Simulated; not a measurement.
Theory: DFT PBE, scalar-relativistic, plane waves, PAW. Settings: cutoff 420 eV, Γ-centred meshes spaced at most about 0.3 Å⁻¹, and about 0.25 Å⁻¹ or finer for metals (2π included), Gaussian smearing. Spin is collinear.

Each guess is relaxed in cell and atoms at zero pressure, on a coarse mesh first where it starts far from rest and then on a converged one. The steps can't lower the symmetry of the start, but it can rise. Energies are static (0 K, no zero-point motion).

This guess for ScCo2 (collinear spin from parallel moments) isn't its lowest structure:

```
Sc Co
1.0
     3.31720    0.00000    0.00000
     0.00000    3.31720    0.00000
     0.00000    0.00000    7.97895
Sc Co
2 4
Direct
  0.00000 0.00000 0.21487
  0.50000 0.50000 0.73620
  0.00000 0.50000 0.99451
  0.50000 0.00000 0.99451
  0.00000 0.00000 0.74558
  0.00000 0.00000 0.47365
```

Question: What does it relax into?

Answer: P4mm at 14.6 Å³/atom → P4mm at 16.6 Å³/atom. Conventional cell: a = 3.494 Å, c = 8.168 Å. Sc on its first site has 1 Co at 2.47 Å, 4 Co at 2.64 Å, 1 Co at 3.45 Å and 4 Sc at 3.49 Å; Sc on its second site has 8 Co at 2.69–2.74 Å, 4 Co at 3.19 Å and 4 Sc at 3.49 Å; Co on a site of symmetry 2mm has 2 Co at 2.29 Å, 4 Co at 2.47 Å, 2 Sc at 2.64 Å and 2 Sc at 3.19 Å; around Co on a site of symmetry 4mm lie 5 Co at 2.25–2.29 Å and 4 Sc at 2.74 Å; 1 more site not described.

```xyz
6
Lattice="3.4935 0.0000 0.0000 0.0000 3.4935 0.0000 0.0000 0.0000 8.1679" Properties=species:S:1:pos:R:3 pbc="T T T"
Sc    0.0000    0.0000    1.8158
Sc    1.7468    1.7468    5.3346
Co    0.0000    1.7468    8.0050
Co    1.7468    0.0000    8.0050
Co    0.0000    0.0000    6.5313
Co    0.0000    0.0000    4.2812
```

Question: Compare it with the lowest ScCo2 structure at this level.

Answer: It lies 0.54 eV/atom above the lowest of the 4 forms computed, a structure that the Crystallography Open Database (COD) lists, of the cubic Laves (C15) type. Space group Fd-3m (No. 227), cubic, a = 6.895 Å. Sc has 12 Co at 2.86 Å and 4 Sc at 2.99 Å; Co has 6 Co at 2.44 Å and 6 Sc at 2.86 Å. That form has 13.7 Å³/atom and no gap on its mesh, nor has the guess's end. Counting all near atoms (those within 1.25 times the shortest distance at each site; a plus sign parts nearer from farther groups; a slash parts the counts of unlike sites), the guess's end has Sc 5/8+4, Co 6/8/5+4 and the lowest form has Sc 16, Co 6+6.

Another magnetic order may lie lower. Some candidate types were left out of the draw beforehand, so a known form may be missing.
